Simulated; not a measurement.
Property card for Li₂PdO₂

These are results of an electronic-structure code, DFT r2SCAN, scalar-relativistic, plane waves, PAW, not measurements.

Cutoff 500 eV; k points 12×12×12 on the computed 5-atom cell (Γ-centred); Gaussian smearing, width 0.02 eV; no spin polarisation.

The structure is relaxed at this level of theory with its symmetry kept. Whether it is the stable form of this composition wasn't checked.

Symmetry: Immm, No. 71, orthorhombic system. Conventional cell: a = 2.991 Å, b = 3.743 Å, c = 9.203 Å, α = 90.00°, β = 90.00°, γ = 90.00°. Around Li (site symmetry mm2) lie 4 O at 1.93 to 2.02 Å. Pd (site symmetry mmm) is surrounded by 4 O at 2.04 Å. O (site symmetry mm2) is surrounded by 4 Li at 1.93 to 2.02 Å and 2 Pd at 2.04 Å.

```json
{
 "Volume per atom": "69.5 bohr³",
 "Formation energy from the elements' standard states (uncorrected)": "-1.498 eV/atom",
 "Generalised Kohn–Sham band gap": "1.61 eV, indirect from (0.391, -0.391, 0.391) to (0.357, -0.357, -0.357)",
 "Löwdin character of the top 1 eV of the valence band": "Pd 4d 60 %, O 2p 35 %",
 "Löwdin character of the lowest 1 eV of the conduction band": "Pd 4d 51 %, O 2p 40 %",
 "Electron masses at the edge by Cartesian direction of the standard setting (m_e; degenerate bands sorted by energy; no spin-orbit coupling)": "x: 0.54; y: 4.4; z: 0.80",
 "Hole masses at the edge by Cartesian direction of the standard setting (m_e; degenerate bands sorted by energy; no spin-orbit coupling)": "x: 1.3; y: 23; z: 2.1",
 "Bulk modulus": "98 GPa",
 "Its pressure derivative": "4.7",
 "Bader charges (e)": "Li (2 in the cell) 0.89, Pd (1 in the cell) 0.72, O (2 in the cell) -1.25"
}
```

Time and hardware: 10 of the runs behind this took 5.8 s to 3.8 min of wall time each (median 2.8 min), on one thread (processor not recorded). For example: r2SCAN single point, 2.7 min; r2SCAN cell relaxation, 2.9 min; r2SCAN fixed-volume relaxation (4 runs), 3.3 to 3.8 min each. The times give a sense of scale, and aren't a controlled comparison. The program was a development build.
